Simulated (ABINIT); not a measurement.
# TiNi (Pm-3m) in ABINIT: further runs

The runs below take TiNi through single point, with LDA, PBEsol.

Program: ABINIT 10.8.3 (patched build). These are calculated values, not measurements. Logs are shortened: lines on timing, memory, paths and dates and some standing lists are left out, and cuts for length are marked. The log counts tension as positive stress, the text compression.

### Step 1. The crystal as given

The structure is cubic, space group Pm-3m (No. 221). Conventional cell: a = 2.988 Å, b = 2.988 Å, c = 2.988 Å, α = 90.00°, β = 90.00°, γ = 90.00°. Around Ni (site symmetry m-3m) lie 8 Ti at 2.59 Å. Around Ti (site symmetry m-3m) lie 8 Ni at 2.59 Å.

The cell comes from a database or a generator and needn't be the stable form of this composition.

### Step 2. Single point, LDA, collinear spin, ferromagnetic start

run.abi reads:

```
# Pseudopotentials
pp_dirpath "./"
pseudos "Ni.upf, Ti.upf"

# Structure
acell 3*1.0 Angstrom
rprim
     2.9880661300     0.0000000000     0.0000000000
     0.0000000000     2.9880661300     0.0000000000
     0.0000000000     0.0000000000     2.9880661300
ntypat 2
znucl 28 22
natom 2
typat 1 2
xred
     0.0000000000     0.0000000000     0.0000000000
     0.5000000000     0.5000000000     0.5000000000

# Plane-wave basis
ecut 46.0

# k points
kptopt 1
ngkpt 7 7 7
nshiftk 1
shiftk 0.0 0.0 0.0

# Exchange and correlation
ixc 7

# Bands and occupations
nband 20
occopt 3
tsmear 0.00183747

# Spin
nsppol 2
spinat
     0.0000000000     0.0000000000     1.0000000000
     0.0000000000     0.0000000000     1.0000000000

# SCF cycle
nstep 100
tolvrs 1.0e-10

# Output
iomode 3
prtwf 0
prtden 0
prteig 0
prtebands 0
```

Potentials or basis: PseudoDojo NC SR LDA v0.4.1 standard.

Command:

```
> mpirun --bind-to none -np 4 abinit run.abi > log 2>&1
```

run.abo:

```text
.Version 10.8.3 of ABINIT
 Symmetries : space group Pm -3 m (#221); Bravais cP (primitive cubic)
================================================================================
 Values of the parameters that define the memory need of the present run
     intxc =       0    ionmov =       0      iscf =       7    lmnmax =       6
     lnmax =       6     mgfft =      36  mpssoang =       3    mqgrid =    3001
     natom =       2  nloc_mem =       1    nspden =       2   nspinor =       1
    nsppol =       2      nsym =      48    n1xccc =    2501    ntypat =       2
    occopt =       3   xclevel =       1
       mpw =        2701          nfft =       46656          nkpt =          20
================================================================================
================================================================================

--------------------------------------------------------------------------------
------------- Echo of variables that govern the present computation ------------
--------------------------------------------------------------------------------
 -outvars: echo values of preprocessed input variables --------
            acell      1.8897261259E+00  1.8897261259E+00  1.8897261259E+00 Bohr
              amu      5.86900000E+01  4.78800000E+01
             ecut      4.60000000E+01 Hartree
              ixc           7
         kptrlatt        7    0    0      0    7    0      0    0    7
          kptrlen      3.95263864E+01
            natom           2
            nband          20
            ngfft          36      36      36
             nkpt          20
           nspden           2
           nsppol           2
            nstep         100
             nsym          48
           ntypat           2
           occopt           3
           prtden           0
        prtebands           0
           prteig           0
            prtwf           0
            rprim      2.9880661300E+00  0.0000000000E+00  0.0000000000E+00
                       0.0000000000E+00  2.9880661300E+00  0.0000000000E+00
                       0.0000000000E+00  0.0000000000E+00  2.9880661300E+00
          spgroup         221
           spinat      0.0000000000E+00  0.0000000000E+00  1.0000000000E+00
                       0.0000000000E+00  0.0000000000E+00  1.0000000000E+00
           tolvrs      1.00000000E-10
           tsmear      1.83747000E-03 Hartree
            typat      1  2
           xangst      0.0000000000E+00  0.0000000000E+00  0.0000000000E+00
                       1.4940330650E+00  1.4940330650E+00  1.4940330650E+00
            xcart      0.0000000000E+00  0.0000000000E+00  0.0000000000E+00
                       2.8233133159E+00  2.8233133159E+00  2.8233133159E+00
             xred      0.0000000000E+00  0.0000000000E+00  0.0000000000E+00
                       5.0000000000E-01  5.0000000000E-01  5.0000000000E-01
            znucl       28.00000   22.00000

================================================================================

 chkinp: Checking input parameters for consistency.

================================================================================
== DATASET  1 ==================================================================

--- !DatasetInfo
iteration_state: {dtset: 1, }
dimensions: {natom: 2, nkpt: 20, mband: 20, nsppol: 2, nspinor: 1, nspden: 2, mpw: 2701, }
cutoff_energies: {ecut:  46.0, pawecutdg:  -1.0, }
electrons: {nelect:   3.00000000E+01, charge:   0.00000000E+00, occopt:   3.00000000E+00, tsmear:   1.83747000E-03, }
meta: {optdriver: 0, ionmov: 0, optcell: 0, iscf: 7, paral_kgb: 0, }
...

 Exchange-correlation functional for the present dataset will be:
  LDA: Perdew-Wang 92 LSD fit to Ceperley-Alder data - ixc=7
  J.P.Perdew and Y.Wang, PRB 45, 13244 (1992)

 Real(R)+Recip(G) space primitive vectors, cartesian coordinates (Bohr,Bohr^-1):
 R(1)=  5.6466266  0.0000000  0.0000000  G(1)=  0.1770969  0.0000000  0.0000000
 R(2)=  0.0000000  5.6466266  0.0000000  G(2)=  0.0000000  0.1770969  0.0000000
 R(3)=  0.0000000  0.0000000  5.6466266  G(3)=  0.0000000  0.0000000  0.1770969
 Unit cell volume ucvol=  1.8003926E+02 bohr^3
 Angles (23,13,12)=  9.00000000E+01  9.00000000E+01  9.00000000E+01 degrees

 getcut: wavevector=  0.0000  0.0000  0.0000  ngfft=  36  36  36
         ecut(hartree)=     46.000   => boxcut(ratio)=   2.08819

--- Pseudopotential description ------------------------------------------------
[... 48 lines left out ...]
- [  5.6466266,   0.0000000,   0.0000000, ]
- [  0.0000000,   5.6466266,   0.0000000, ]
- [  0.0000000,   0.0000000,   5.6466266, ]
lattice_lengths: [   5.64663,    5.64663,    5.64663, ]
lattice_angles: [ 90.000,  90.000,  90.000, ] # degrees, (23, 13, 12)
lattice_volume:   1.8003926E+02
convergence: {deltae: -7.901E-12, res2:  5.220E-12, residm:  3.291E-06, diffor: null, }
etotal    :  -2.27040246E+02
entropy   :   0.00000000E+00
fermie    :   4.08165151E-01
cartesian_stress_tensor: # hartree/bohr^3
- [  3.13335712E-04,   0.00000000E+00,   0.00000000E+00, ]
- [  0.00000000E+00,   3.13335712E-04,   0.00000000E+00, ]
- [  0.00000000E+00,   0.00000000E+00,   3.13335712E-04, ]
pressure_GPa:  -9.2187E+00
xred      :
- [  0.0000E+00,   0.0000E+00,   0.0000E+00, Ni]
- [  5.0000E-01,   5.0000E-01,   5.0000E-01, Ti]
cartesian_forces: # hartree/bohr
- [ -0.00000000E+00,  -0.00000000E+00,  -0.00000000E+00, ]
- [ -0.00000000E+00,  -0.00000000E+00,  -0.00000000E+00, ]
force_length_stats: {min:   0.00000000E+00, max:   0.00000000E+00, mean:   0.00000000E+00, }
...

 Integrated electronic and magnetization densities in atomic spheres:
 ------------------------------------------------------------------------------------------------------------
 Radius=ratsph(iatom), smearing ratsm=  0.0000. Diff(up-dn)=approximate z local magnetic moment.
    Atom    Radius    up_density   dn_density  Total(up+dn)  Diff(up-dn)
    1 Ni   2.00000     8.205226     8.205226     16.410452     0.000000
    2 Ti   2.00000     4.753257     4.753257      9.506515    -0.000000
 ------------------------------------------------------------------------------------------------------------
  Sum:                12.958483    12.958483     25.916966     0.000000
 Total magnetization (from the atomic spheres):                0.000000
 Total magnetization (exact up - dn):                         -0.000000

================================================================================

 ----iterations are completed or convergence reached----

 Mean square residual over all n,k,spin=   80.867E-10; max=  32.907E-07
 reduced coordinates (array xred) for    2 atoms
       0.000000000000      0.000000000000      0.000000000000
       0.500000000000      0.500000000000      0.500000000000
 rms dE/dt=  0.0000E+00; max dE/dt=  0.0000E+00; dE/dt below (all hartree)
    1       0.000000000000      0.000000000000      0.000000000000
    2       0.000000000000      0.000000000000      0.000000000000

 cartesian coordinates (angstrom) at end:
    1      0.00000000000000     0.00000000000000     0.00000000000000
    2      1.49403306500000     1.49403306500000     1.49403306500000

 cartesian forces (hartree/bohr) at end:
    1     -0.00000000000000    -0.00000000000000    -0.00000000000000
    2     -0.00000000000000    -0.00000000000000    -0.00000000000000
 frms,max,avg= 0.0000000E+00 0.0000000E+00   0.000E+00  0.000E+00  0.000E+00 h/b

 cartesian forces (eV/Angstrom) at end:
    1     -0.00000000000000    -0.00000000000000    -0.00000000000000
    2     -0.00000000000000    -0.00000000000000    -0.00000000000000
 frms,max,avg= 0.0000000E+00 0.0000000E+00   0.000E+00  0.000E+00  0.000E+00 e/A
 length scales=  1.889726125908  1.889726125908  1.889726125908 bohr
              =  1.000000000000  1.000000000000  1.000000000000 angstroms
 Fermi (or HOMO) energy (hartree) =   0.40817   Average Vxc (hartree)=  -0.48543
 Magnetization (Bohr magneton)=  9.13874043E-08
 Total spin up =  1.50000000E+01   Total spin down =  1.50000000E+01
 Eigenvalues (hartree) for nkpt=  20  k points, SPIN UP:
 kpt#   1, nband= 20, wtk=  0.00292, kpt=  0.0000  0.0000  0.0000 (reduced coord)
  -3.36914   -1.92856   -1.92856   -1.92856   -1.67122   -0.80452   -0.80452   -0.80452
   0.12084    0.26361    0.26361    0.33343    0.33343    0.33343    0.42368    0.42368
   0.50332    0.50332    0.50332    0.72554
      occupation numbers for kpt#   1
   1.00000    1.00000    1.00000    1.00000    1.00000    1.00000    1.00000    1.00000
   1.00000    1.00000    1.00000    1.00000    1.00000    1.00000    0.00022    0.00022
   0.00000    0.00000    0.00000    0.00000
 prteigrs : prtvol=0 or 1, do not print more k-points.

 Eigenvalues (hartree) for nkpt=  20  k points, SPIN DOWN:
 kpt#   1, nband= 20, wtk=  0.00292, kpt=  0.0000  0.0000  0.0000 (reduced coord)
  -3.36914   -1.92856   -1.92856   -1.92856   -1.67122   -0.80452   -0.80452   -0.80452
   0.12084    0.26361    0.26361    0.33343    0.33343    0.33343    0.42368    0.42368
   0.50332    0.50332    0.50332    0.72554
      occupation numbers for kpt#   1
   1.00000    1.00000    1.00000    1.00000    1.00000    1.00000    1.00000    1.00000
   1.00000    1.00000    1.00000    1.00000    1.00000    1.00000    0.00022    0.00022
   0.00000    0.00000    0.00000    0.00000
 prteigrs : prtvol=0 or 1, do not print more k-points.

--- !EnergyTerms
iteration_state     : {dtset: 1, }
comment             : Components of total free energy in Hartree
kinetic             :  1.02071635887789E+02
hartree             :  6.43546685950208E+01
xc                  : -2.97893700039267E+01
Ewald energy        : -1.48255911770368E+02
psp_core            :  5.75215248410100E+00
local_psp           : -1.94887434066843E+02
non_local_psp       : -2.62852793585251E+01
internal            : -2.27039538232752E+02
'-kT*entropy'       : -7.08118202083348E-04
total_energy        : -2.27040246350954E+02
total_energy_eV     : -6.17807983683850E+03
band_energy         : -2.21157976690081E+01
...

 Cartesian components of stress tensor (hartree/bohr^3)
  sigma(1 1)=  3.13335712E-04  sigma(3 2)=  0.00000000E+00
  sigma(2 2)=  3.13335712E-04  sigma(3 1)=  0.00000000E+00
  sigma(3 3)=  3.13335712E-04  sigma(2 1)=  0.00000000E+00

-Cartesian components of stress tensor (GPa)         [Pressure= -9.2187E+00 GPa]
- sigma(1 1)=  9.21865492E+00  sigma(3 2)=  0.00000000E+00
- sigma(2 2)=  9.21865492E+00  sigma(3 1)=  0.00000000E+00
- sigma(3 3)=  9.21865492E+00  sigma(2 1)=  0.00000000E+00

== END DATASET(S) ==============================================================
================================================================================

 -outvars: echo values of variables after computation  --------
            acell      1.8897261259E+00  1.8897261259E+00  1.8897261259E+00 Bohr
           etotal     -2.2704024635E+02
            fcart     -0.0000000000E+00 -0.0000000000E+00 -0.0000000000E+00
                      -0.0000000000E+00 -0.0000000000E+00 -0.0000000000E+00
            rprim      2.9880661300E+00  0.0000000000E+00  0.0000000000E+00
                       0.0000000000E+00  2.9880661300E+00  0.0000000000E+00
                       0.0000000000E+00  0.0000000000E+00  2.9880661300E+00
           strten      3.1333571211E-04  3.1333571211E-04  3.1333571211E-04
                       0.0000000000E+00  0.0000000000E+00  0.0000000000E+00
           xangst      0.0000000000E+00  0.0000000000E+00  0.0000000000E+00
                       1.4940330650E+00  1.4940330650E+00  1.4940330650E+00
             xred      0.0000000000E+00  0.0000000000E+00  0.0000000000E+00
                       5.0000000000E-01  5.0000000000E-01  5.0000000000E-01
 Calculation completed.
```

Run time: 58 s. Hardware: 4 MPI ranks of Intel Xeon at 2.50GHz (Skylake/Cascade Lake), shared host; peak memory 0.32 GiB.

Results:

```
Free energy                                           : -6178.0798 eV
Pressure                                              : -9.2 GPa
Band gap on the k mesh                                : none (metal or under the smearing width)
Net moment                                            : 0.00 μB per cell
Valence electrons inside the program's atomic spheres : Ni 16.41; Ti 9.51
```

Levels at points of the mesh, in eV from the Fermi level:
Spin up:
```tsv
k point	band 12	band 13	band 14	band 15	band 16	band 17
(0.00, 0.00, 0.00)	-2.03	-2.03	-2.03	0.42	0.42	2.59
```
Spin down:
```csv
k point,band 12,band 13,band 14,band 15,band 16,band 17
"(0.00, 0.00, 0.00)",-2.03,-2.03,-2.03,0.42,0.42,2.59
```

Caveat: small starting moments can end in a higher magnetic state in this program.

### Step 3. Single point, PBEsol, collinear spin, ferromagnetic start

run.abi reads:

```
# Pseudopotentials
pp_dirpath "./"
pseudos "Ni.upf, Ti.upf"

# Structure
acell 5.646626628 5.646626628 5.646626628
rprim
     1.0000000000     0.0000000000     0.0000000000
     0.0000000000     1.0000000000     0.0000000000
     0.0000000000     0.0000000000     1.0000000000
ntypat 2
znucl 28 22
natom 2
typat 1 2
xred
     0.0000000000     0.0000000000     0.0000000000
     0.5000000000     0.5000000000     0.5000000000

# Plane-wave basis
ecut 48.0

# k points
kptopt 1
ngkpt 7 7 7
nshiftk 1
shiftk 0.0 0.0 0.0

# Exchange and correlation
ixc -116133

# Bands and occupations
nband 20
occopt 3
tsmear 0.05 eV

# Spin
nsppol 2
spinat
     0.0000000000     0.0000000000     1.0000000000
     0.0000000000     0.0000000000     1.0000000000

# SCF cycle
nstep 100
tolvrs 1.0e-10

# Output
iomode 3
prtwf 0
prteig 0
prtebands 0
enunit 2
prtden 1
prtvha 1
prtvclmb 1
prtpot 1
```

Potentials or basis: PseudoDojo NC SR PBEsol v0.4 stringent.

Command:

```
> mpirun --bind-to none -np 4 abinit run.abi > log 2>&1
```

It took 26 s on 4 MPI ranks of Arm Neoverse V2, shared host; peak memory 0.32 GiB.

The run converged. Its results:

```
Free energy                                           : -6214.6333 eV
Pressure                                              : -4.0 GPa
Band gap on the k mesh                                : none (metal or under the smearing width)
Net moment                                            : 0.00 μB per cell
Valence electrons inside the program's atomic spheres : Ni 16.39; Ti 9.49
```

Levels at points of the mesh, in eV from the Fermi level:
Spin up:
| k point | band 10 | band 11 | band 12 | band 13 | band 14 | band 15 | band 16 | band 17 | band 18 | band 19 |
| --- | --- | --- | --- | --- | --- | --- | --- | --- | --- | --- |
| (0.00, 0.00, 0.00) | -3.94 | -3.94 | -2.02 | -2.02 | -2.02 | 0.43 | 0.43 | 2.61 | 2.61 | 2.61 |
Spin down:
| k point | band 11 | band 12 | band 13 | band 14 | band 15 | band 16 | band 17 | band 18 |
| --- | --- | --- | --- | --- | --- | --- | --- | --- |
| (0.00, 0.00, 0.00) | -3.94 | -2.02 | -2.02 | -2.02 | 0.43 | 0.43 | 2.61 | 2.61 |

Caveat: small starting moments can end in a higher magnetic state in this program.
